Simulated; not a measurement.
# TaCuN2 (R-3m): settings compared

Aim: see how the results for TaCuN2 move with the level of theory and the settings. Levels: PBEsol, PBEsol+U. Tasks: density of states.

All numbers are computed with an electronic-structure code; they aren't measurements. Logs are shortened: lines on timing, memory, paths and dates and some standing lists are left out, and cuts for length are marked.

### Step 1. The structure

Symmetry: R-3m, No. 166, trigonal system. The conventional cell has a = 3.136 Å, b = 3.136 Å, c = 17.438 Å, α = 90.00°, β = 90.00°, γ = 120.00°. Ta (site symmetry -3m) is surrounded by 6 N at 1.99 Å. Cu (site symmetry -3m) is surrounded by 2 N at 2.08 Å. Around N (site symmetry 3m) lie 3 Ta at 1.99 Å and 1 Cu at 2.08 Å.

### Step 2. Density of states, PBEsol

Input file input.yaml:

```yaml
crystal:
  lattice:
    - [1.568, 0.9052852221, 5.8126666667]
    - [-1.568, 0.9052852221, 5.8126666667]
    - [0.0, -1.8105704442, 5.8126666667]
  atoms:
    - { symbol: Ta, position: [0.5, 0.5, 0.5] }
    - { symbol: Cu, position: [0.0, 0.0, 0.0] }
    - { symbol: "N", position: [0.881, 0.881, 0.881] }
    - { symbol: "N", position: [0.119, 0.119, 0.119] }
kpoints:
  mp_grid: { grid: [10, 10, 10] }
scf:
  occupations: { method: fermi_dirac, width: 0.05 }
hamiltonian:
  xc: pbesol
  pseudopotentials: { kind: all_electron, lapw: { basis_error: 0.002 } }
output:
  forces: true
  stress: true
  eigenvalues: true
  dos: { projected: false, de: 0.1, e_range: [-10, 8] }
```

Potentials or basis: all-electron LAPW, scalar-relativistic.

On the command line:

```console
$ dft run input.yaml --threads 2 --pin off --max-ram 8192MiB --backend cpu --events-out ev --progress --plain --runs-dir out
```

Standard output:

```text
Warning: RAYON_NUM_THREADS=2 ignored (pool sized by the plan → 2); use --threads N
LAPW: plane waves up to 10.429 Å⁻¹, error target 2.0e-3 eV per atom; small_component_spin mean_spin; N in spheres of 0.827 Å, 7 of its electrons in bands, Dirac shells []; Cu in spheres of 1.166 Å, 19 of its electrons in bands, Dirac shells []; Ta in spheres of 1.166 Å, 45 of its electrons in bands, Dirac shells [] (how accurate: hamiltonian.pseudopotentials.lapw.basis_error, Limitations)
Engine: dft, aarch64-unknown-linux-gnu
Pseudopotentials: kind: all_electron
Pseudopotential: Ta, LAPW, valence charge 45, lapw/all_electron/scalar/gaussian/Ta, Koelling and Harmon's equation, gaussian nucleus
Pseudopotential: Cu, LAPW, valence charge 19, lapw/all_electron/scalar/gaussian/Cu, Koelling and Harmon's equation, gaussian nucleus
Pseudopotential: N, LAPW, valence charge 7, lapw/all_electron/scalar/gaussian/N, Koelling and Harmon's equation, gaussian nucleus
Functional definition: PBEsol
  exchange = pbesol_x
  correlation = pbesol_c
Crystal: 4 atoms, lattice volume = 49.506 Å³
Basis set: ecut = 414.41702911793504 eV, 955 PW (Γ), FFT grids on a1−a3, a2−a3, a3, exchange–correlation at level 2
Bands: 47, of which v1, the nominal top of the filled ones, is band 39 counted from 1 (38 counted from 0)
Symmetry: 12 space group operations
Space group: R-3m (ITA 166), of the structure as read, at distance tolerance 3.7e-5 Å
k-points: 116 of 1000
Non-local potential: Ta, projectors of the file, none
Non-local potential: Cu, projectors of the file, none
Non-local potential: N, projectors of the file, none
Initial density: superposition of atomic densities (chi_scale 0.1, normalization cell, long waves kept (reshape's long-wave potential 0.02 eV rms))
Initial wavefunctions: plane waves of lowest kinetic energy (no species holds an atomic orbital)
Functional: x = pbesol(κ = 0.804, μ = 0.12345679012345678), c = pbesol(β = 0.046)
iter 1 solved again at ethr=5.99e-2 eV; its pass at ethr=1.00e-1 eV (dr2=4.67e1 eV) is discarded
SCF iter   1: F=—  HF=-472419.889818 eV  |F-HF|=—  |Δ(HF+E_count)|=         —  Δρ=2.05e-1  dr2=4.68e1  ethr=5.99e-2  ⟨swp⟩=2.0  Hψ=32056  notcnv=0
preconditioner: auto → LDOS  [metal: Δε(μ)=0.004 eV  Ē_g=18.888 eV  σ=0.050 eV  W_gap=0.02  n_scr=28 (ndim 8)  ℏωp=35.8 eV  f_vac=0.100  D(μ)=6.70/eV (n_scr^D=104)  β→1.0]
iter 2 solved again at ethr=4.57e-3 eV; its pass at ethr=5.99e-2 eV (dr2=3.56e0 eV) is discarded
SCF iter   2: F=—  HF=-472412.348214 eV  |F-HF|=—  |Δ(HF+E_count)|=    7.54e0  Δρ=5.46e-2  dr2=3.56e0  ethr=4.57e-3  ⟨swp⟩=2.0  Hψ=27735  notcnv=0
SCF iter   3: F=—  HF=-472412.377505 eV  |F-HF|=—  |Δ(HF+E_count)|=         —  Δρ=2.82e-2  dr2=4.22e-1  ethr=4.56e-3  ⟨swp⟩=3.0  Hψ=18022  notcnv=0
the basis was enlarged: its passes take 466.7 KiB over the memory plan, 2 of 2 planned eigensolver slots
SCF iter   4: F=—  HF=-472412.213337 eV  |F-HF|=—  |Δ(HF+E_count)|=   1.64e-1  Δρ=3.26e-2  dr2=6.25e-1  ethr=5.41e-4  ⟨swp⟩=3.0  Hψ=18797  notcnv=0
SCF iter   5: F=—  HF=-472411.504049 eV  |F-HF|=—  |Δ(HF+E_count)|=   7.09e-1  Δρ=7.09e-3  dr2=9.43e-2  ethr=5.41e-4  ⟨swp⟩=3.0  Hψ=16709  notcnv=0
SCF iter   6: F=—  HF=-472411.424264 eV  |F-HF|=—  |Δ(HF+E_count)|=   7.98e-2  Δρ=2.10e-3  dr2=8.72e-3  ethr=1.21e-4  ⟨swp⟩=2.9  Hψ=17394  notcnv=0
SCF iter   7: F=—  HF=-472411.422239 eV  |F-HF|=—  |Δ(HF+E_count)|=   2.03e-3  Δρ=1.44e-3  dr2=4.65e-3  ethr=1.12e-5  ⟨swp⟩=3.0  Hψ=17355  notcnv=0
SCF iter   8: F=—  HF=-472411.420799 eV  |F-HF|=—  |Δ(HF+E_count)|=   1.44e-3  Δρ=7.84e-4  dr2=9.54e-4  ethr=5.96e-6  ⟨swp⟩=2.0  Hψ=15602  notcnv=0
SCF iter   9: F=—  HF=-472411.420472 eV  |F-HF|=—  |Δ(HF+E_count)|=   3.27e-4  Δρ=2.07e-4  dr2=7.16e-5  ethr=1.22e-6  ⟨swp⟩=2.0  Hψ=15602  notcnv=0
SCF iter  10: F=-472411.420449 eV  HF=-472411.420449 eV  |F-HF|=6.29e-9  |Δ(HF+E_count)|=   2.35e-5  Δρ=7.86e-6  dr2=1.61e-8  ethr=9.17e-8  ⟨swp⟩=2.0  Hψ=15602  notcnv=0
SCF 1 converged in 10 iterations: F = -472411.420449 eV  dr2 = 1.61e-8
SCF converged after 10 iterations
Free energy (F): -472411.420449 eV
Harris-Foulkes:  -472411.420449 eV  (|F-HF|=6.29e-9)
Internal energy: -472411.420447 eV  (E = F + TS)
E sigma→0 (E₀):  -472411.420448 eV
Entropy (-TS):   -0.000002 eV (-0.000 meV/atom)
Fermi energy:    15.394059 eV
--- Per-component energies (eV) ---
  E_band       = -7317.741806
  E_kinetic    = 522498.111920
  E_xc         = -10665.324473
  E_electrostatic = -984244.207894  (all electrons and nuclei)
  E_smearing   = -0.000002  (= −TS)
  E_closure    = 0.000000  (closes the sum)
  E_atoms      = -472378.453655  (free atoms, spherical and without spin; not in F)
  Σ components = -472411.420449   (vs F -472411.420449, Δ=0.00e0)
  Basis errors (estimates in eV, not in F): energy 6.7e-4 per atom: plane waves 6.1e-4 (3.7e-4 summed), levels above the bands 3.6e-87, relativity 4.5e-8, radial functions 6.4e-5, core shells 5.7e-10; eigenvalues (radial functions only) 5.2e-6; not estimated: angular momenta, meshes, grids; target (lapw.basis_error) 2.0e-3; muffin-tin radii N 0.827 Å, Cu 1.166 Å, Ta 1.166 Å
--- Forces (eV/Å), atoms counted from 1 ---
  atom   1  Ta     0.00000000     0.00000000    -0.00000000
  atom   2  Cu     0.00000000    -0.00000000     0.00000000
  atom   3  N      0.00000000     0.00000000     6.38236716
  atom   4  N      0.00000000    -0.00000000    -6.38236716
  max |Σ_I F_I| component: 1.78e-15 eV/Å
--- Stress (GPa, compression-positive) ---
       24.799486       0.000000       0.000000
        0.000000      24.799486       0.000000
        0.000000       0.000000       2.318185
  P = ⅓ Tr σ = 17.3057 GPa (173.057 kbar)
--- Band table (eV; the first three rows and the last of 116) ---
  k-point 0: bands = ["-519.2637", "-379.9801", "-379.9479", "-379.9479", "-358.9243", "-358.9243", "-201.7776", "-201.7544", "-201.7544", "-201.7194", "-201.7194", "-96.4875", "-54.1334", "-53.9783", "-53.9783", "-53.1870", "-19.9108", "-19.6089", "-19.6089", "-4.9595", "-4.8902", "-4.8627", "-4.8627", "-4.8524", "-4.8524", "-4.8018", "-1.8103", "2.3963", "7.7361", "8.3944", "8.3944", "11.7519", "12.5107", "13.0534", "13.0534", "13.2959", "13.2959", "14.5085", "14.5085", "16.3232", "16.5907", "16.5907", "19.4090", "22.7376", "25.1375", "25.8590", "25.8590"]
  k-point 1: bands = ["-519.2637", "-379.9801", "-379.9479", "-379.9479", "-358.9243", "-358.9243", "-201.7776", "-201.7544", "-201.7544", "-201.7194", "-201.7194", "-96.4875", "-54.1334", "-53.9789", "-53.9785", "-53.1832", "-19.8991", "-19.6878", "-19.6253", "-4.9523", "-4.8880", "-4.8667", "-4.8617", "-4.8538", "-4.8518", "-4.8060", "-1.5576", "2.1603", "7.9222", "8.4646", "8.5874", "11.7789", "12.7532", "13.0224", "13.0894", "13.2663", "13.2830", "13.8030", "14.0319", "16.4097", "17.0336", "17.1739", "19.4898", "22.4693", "25.1084", "25.5543", "26.2570"]
  k-point 2: bands = ["-519.2637", "-379.9801", "-379.9479", "-379.9479", "-358.9243", "-358.9243", "-201.7776", "-201.7544", "-201.7544", "-201.7194", "-201.7194", "-96.4874", "-54.1332", "-53.9803", "-53.9789", "-53.1734", "-19.8918", "-19.8650", "-19.6678", "-4.9338", "-4.8819", "-4.8740", "-4.8607", "-4.8569", "-4.8486", "-4.8161", "-0.8923", "1.6355", "8.4266", "8.6449", "9.1044", "11.5044", "12.4897", "13.0068", "13.0279", "13.2314", "13.2530", "13.5156", "13.7547", "16.6535", "17.5184", "18.0983", "19.4514", "21.9196", "24.9794", "25.0300", "25.8212"]
  k-point 115: bands = ["-519.2637", "-379.9801", "-379.9479", "-379.9479", "-358.9243", "-358.9243", "-201.7776", "-201.7544", "-201.7544", "-201.7194", "-201.7194", "-96.4875", "-54.1334", "-53.9783", "-53.9783", "-53.1870", "-19.9112", "-19.6089", "-19.6089", "-4.9598", "-4.8902", "-4.8627", "-4.8627", "-4.8524", "-4.8524", "-4.8018", "-1.7478", "2.1508", "8.4241", "8.4241", "8.8740", "10.5093", "12.0743", "12.9245", "12.9245", "13.0633", "13.0633", "14.9613", "14.9613", "16.5518", "16.5518", "17.5997", "19.0296", "22.5044", "24.3899", "25.4545", "25.4545"]
```

Wall time 78 s (2 threads of Arm Neoverse V1, shared host); peak memory 1.2 GiB.

What came out:

| Quantity | Value |
| --- | --- |
| Free energy | -472411.4204 eV |
| Pressure | 17.3 GPa |
| Largest force | 6.382 eV/Å |
| Band gap on the k mesh | 0.94 eV, indirect (least direct gap 1.38 eV) |

Forces on the atoms (eV/Å):
```
Ta   0.000  0.000  0.000
Cu   0.000  0.000  0.000
N    0.000  0.000  6.382
N    0.000  0.000 -6.382
```

Stress tensor (GPa, compression positive):
```
24.80  0.00  0.00
 0.00 24.80  0.00
 0.00  0.00  2.32
```

States per cell in windows of 0.5 eV (zero at the valence-band top; states under -8 eV left out):
| from (eV) | total |
| --- | --- |
| -8.0 | 0.00 |
| -7.5 | 0.28 |
| -7.0 | 1.08 |
| -6.5 | 1.01 |
| -6.0 | 0.92 |
| -5.5 | 1.23 |
| -5.0 | 1.03 |
| -4.5 | 0.95 |
| -4.0 | 1.19 |
| -3.5 | 0.58 |
| -3.0 | 2.08 |
| -2.5 | 3.14 |
| -2.0 | 3.84 |
| -1.5 | 2.69 |
| -1.0 | 1.58 |
| -0.5 | 0.39 |
| 0.0 | 0.00 |
| 0.5 | 0.00 |
| 1.0 | 0.70 |
| 1.5 | 1.10 |
| 2.0 | 0.49 |
| 2.5 | 1.30 |
| 3.0 | 1.25 |
| 3.5 | 1.57 |
| 4.0 | 1.39 |
| 4.5 | 0.21 |
| 5.0 | 0.12 |
| 5.5 | 0.44 |
| 6.0 | 0.29 |
| 6.5 | 0.39 |
| 7.0 | 0.65 |
| 7.5 | 0.52 |

Caveat: spin-orbit coupling is left out, which moves the levels of the heavy elements; forces of over 1 eV/Å show positions far from the minimum, so gaps and moduli don't describe the material at rest; the density of states is complete only up to the lowest level of the last band computed.

### Step 3. Density of states, PBEsol+U

input.yaml: that of step 2 with these lines changed.

```diff
@@ -17,2 +17,6 @@
   pseudopotentials: { kind: all_electron, lapw: { basis_error: 0.002 } }
+  hubbard:
+    sites: [{ species: Cu, l: d, u_eff: 2 }, { species: Ta, l: d, u_eff: 2 }]
+    double_counting: fll
+    projectors: ortho-atomic
 output:
@@ -22 +26,2 @@
   dos: { projected: false, de: 0.1, e_range: [-10, 8] }
+  hubbard: {}
```

Potentials or basis: all-electron LAPW, scalar-relativistic.

On the command line:

```console
$ dft run input.yaml --threads 2 --pin off --max-ram 8192MiB --backend cpu --events-out ev --progress --plain --runs-dir out
```

It took 1.8 min on 2 threads of Arm Neoverse V1, shared host; peak memory 1.4 GiB.

The run converged. Its results:

```
Free energy            : -472409.0498 eV
Pressure               : 19.2 GPa
Largest force          : 6.303 eV/Å
Band gap on the k mesh : 1.08 eV, indirect (least direct gap 1.80 eV)
```

Forces in eV/Å, atoms in the order of the input:
```
Ta   0.000  0.000  0.000
Cu   0.000  0.000  0.000
N    0.000  0.000  6.303
N    0.000  0.000 -6.303
```

Stress tensor (GPa, compression positive):
```
26.57  0.00  0.00
 0.00 26.57  0.00
 0.00  0.00  4.36
```

Levels at points of the mesh, in eV from the valence-band top:
```
              k point  band 35  band 36  band 37  band 38  band 39  band 40  band 41  band 42  band 43  band 44
   (0.00, 0.00, 0.00)    -2.36    -2.22    -2.22    -0.37    -0.37     1.47     1.92     1.92     4.62     7.88
  (0.00, 0.00, -0.50)    -2.93    -2.00    -1.40    -1.31    -0.48     1.36     3.40     3.76     4.13     5.25
 (0.00, -0.50, -0.50)    -2.13    -2.00    -1.99    -1.71    -1.14     2.48     2.75     3.10     3.79     5.83
(-0.50, -0.50, -0.50)    -2.52    -2.50    -2.50     0.00     0.00     1.89     1.89     2.72     4.25     7.65
```

States per cell in windows of 1 eV (zero at the valence-band top; states under -8 eV left out):
```tsv
from (eV)	total
-8.0	0.11
-7.0	2.08
-6.0	2.17
-5.0	2.06
-4.0	2.60
-3.0	7.89
-2.0	3.32
-1.0	1.77
0.0	0.00
1.0	1.44
2.0	1.30
3.0	3.04
4.0	2.23
5.0	0.42
6.0	0.67
7.0	1.17
```

Caveat: spin-orbit coupling is left out, which moves the levels of the heavy elements; forces of over 1 eV/Å show positions far from the minimum, so gaps and moduli don't describe the material at rest; the density of states is complete only up to the lowest level of the last band computed. A k mesh can miss the band edges.

### Step 4. Density of states, PBEsol+U

input.yaml: that of step 3 with these lines changed.

```diff
@@ -18,3 +18,3 @@
   hubbard:
-    sites: [{ species: Cu, l: d, u_eff: 2 }, { species: Ta, l: d, u_eff: 2 }]
+    sites: [{ species: Cu, l: d, u_eff: 4 }, { species: Ta, l: d, u_eff: 4 }]
     double_counting: fll
```

On the command line:

```console
$ dft run input.yaml --threads 2 --pin off --max-ram 8192MiB --backend cpu --events-out ev --progress --plain --runs-dir out
```

Wall time 1.9 min (2 threads of Arm Neoverse V1, shared host); peak memory 1.4 GiB.

The run converged. Its results:

| Item | Value |
| --- | --- |
| Free energy | -472406.7605 eV |
| Pressure | 21.3 GPa |
| Largest force | 6.223 eV/Å |
| Band gap on the k mesh | 1.20 eV, indirect (least direct gap 1.85 eV) |

Forces in eV/Å, atoms in the order of the input:
```
Ta   0.000  0.000  0.000
Cu   0.000  0.000  0.000
N    0.000  0.000  6.223
N    0.000  0.000 -6.223
```

Stress tensor (GPa, compression positive):
```
28.72  0.00  0.00
 0.00 28.72  0.00
 0.00  0.00  6.37
```

Levels at points of the mesh, in eV from the valence-band top:
```csv
k point,band 37,band 38,band 39,band 40,band 41,band 42
"(0.00, 0.00, 0.00)",-2.29,-0.31,-0.31,1.54,2.24,2.24
"(0.00, 0.00, -0.50)",-1.70,-1.45,-0.60,1.65,3.64,4.11
"(0.00, -0.50, -0.50)",-1.96,-1.64,-1.40,2.80,2.85,3.37
"(-0.50, -0.50, -0.50)",-3.10,0.00,0.00,2.22,2.22,2.77
```

States per cell in windows of 1 eV (zero at the valence-band top; states under -8 eV left out):
| from (eV) | total |
| --- | --- |
| -8.0 | 0.06 |
| -7.0 | 2.09 |
| -6.0 | 2.33 |
| -5.0 | 2.53 |
| -4.0 | 6.77 |
| -3.0 | 4.27 |
| -2.0 | 2.33 |
| -1.0 | 1.62 |
| 0.0 | 0.00 |
| 1.0 | 1.18 |
| 2.0 | 1.18 |
| 3.0 | 2.55 |
| 4.0 | 3.07 |
| 5.0 | 0.38 |
| 6.0 | 0.72 |
| 7.0 | 1.16 |

Caveat: spin-orbit coupling is left out, which moves the levels of the heavy elements; forces of over 1 eV/Å show positions far from the minimum, so gaps and moduli don't describe the material at rest; the density of states is complete only up to the lowest level of the last band computed. A k mesh can miss the band edges.

### Step 5. Density of states, PBEsol+U

input.yaml: that of step 4 with these lines changed.

```diff
@@ -18,3 +18,3 @@
   hubbard:
-    sites: [{ species: Cu, l: d, u_eff: 4 }, { species: Ta, l: d, u_eff: 4 }]
+    sites: [{ species: Cu, l: d, u_eff: 6 }, { species: Ta, l: d, u_eff: 6 }]
     double_counting: fll
```

On the command line:

```console
$ dft run input.yaml --threads 2 --pin off --max-ram 8192MiB --backend cpu --events-out ev --progress --plain --runs-dir out
```

Wall time 1.7 min (2 threads of Arm Neoverse V1, shared host); peak memory 1.4 GiB.

It converged, with:

| Quantity | Value |
| --- | --- |
| Free energy | -472404.5531 eV |
| Pressure | 23.6 GPa |
| Largest force | 6.152 eV/Å |
| Band gap on the k mesh | 1.32 eV, indirect (least direct gap 1.86 eV) |

Forces in eV/Å, atoms in the order of the input:
```
Ta   0.000  0.000  0.000
Cu   0.000  0.000  0.000
N    0.000  0.000  6.152
N    0.000  0.000 -6.152
```

Stress tensor (GPa, compression positive):
```
31.27  0.00  0.00
 0.00 31.27  0.00
 0.00  0.00  8.34
```

Levels at points of the mesh, in eV from the valence-band top:
```
              k point  band 35  band 36  band 37  band 38  band 39  band 40  band 41  band 42  band 43  band 44
   (0.00, 0.00, 0.00)    -3.51    -3.51    -2.25    -0.28    -0.28     1.59     2.61     2.61     4.96     8.00
  (0.00, 0.00, -0.50)    -3.39    -3.05    -2.01    -1.55    -0.70     1.94     3.92     4.45     4.50     5.43
 (0.00, -0.50, -0.50)    -3.39    -3.24    -1.95    -1.65    -1.58     2.92     3.13     3.70     4.53     6.07
(-0.50, -0.50, -0.50)    -3.92    -3.76    -3.76     0.00     0.00     2.58     2.58     2.78     4.62     7.81
```

States per cell in windows of 1 eV (zero at the valence-band top; states under -8 eV left out):
| from (eV) | total |
| --- | --- |
| -8.0 | 0.01 |
| -7.0 | 1.95 |
| -6.0 | 2.63 |
| -5.0 | 4.95 |
| -4.0 | 6.41 |
| -3.0 | 2.22 |
| -2.0 | 2.13 |
| -1.0 | 1.71 |
| 0.0 | 0.00 |
| 1.0 | 0.62 |
| 2.0 | 1.46 |
| 3.0 | 2.13 |
| 4.0 | 3.04 |
| 5.0 | 1.00 |
| 6.0 | 0.76 |
| 7.0 | 1.16 |

Caveat: spin-orbit coupling is left out, which moves the levels of the heavy elements; forces of over 1 eV/Å show positions far from the minimum, so gaps and moduli don't describe the material at rest; the density of states is complete only up to the lowest level of the last band computed.

(Continued in part 2 of 2.)
